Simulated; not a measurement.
Runs of the program on MgSe. The cell holds a slab with vacuum, 8 atoms: a = 4.221 Å, b = 4.221 Å, c = 26.054 Å, α = 90.00°, β = 90.00°, γ = 120.00°.

```csv
level,cutoff (eV),gap on the mesh (eV),largest force (eV/Å),work function (eV)
RPBE,420,none,(b),2.80
BLYP,420,none,0.83,2.56
LDA,420,none,0.72,3.00
revPBE,420,none,(c),2.80
PBEsol,420,none,0.73,(a)
PBE,420,none,0.77,2.87
r2SCAN,500,none,0.77,2.98
```

Alike in all rows: task band structure; potentials or basis built-in PAW; no spin polarisation; cell the (0 0 1) slab of MgSe, cut from the database cell, not relaxed; k mesh 7 × 7 × 1; smearing fermi-dirac 0.05 eV.

Question: Estimate the missing entries.

Answer: (a) 2.91; (b) 0.81; (c) 0.80.

Caveats: the PAW data sets come from PBE, with cores solved anew for the run's functional, which leaves a small shift of forces and pressure (some runs).

A k mesh can miss the band edges, and the runs leave out spin-orbit coupling on Se.

A gap of «none» marks a metal or a gap under the smearing width.

Run times: 7 timed runs behind this (inputs of 8 atoms) took 22 to 39 s of wall time each (median 22 s), on 4 threads of Arm Neoverse V1. Of these: PBE band structure, 22 s; r2SCAN band structure, 39 s. Each time covers all that its run computed. The hosts were shared, and the program was a development build.
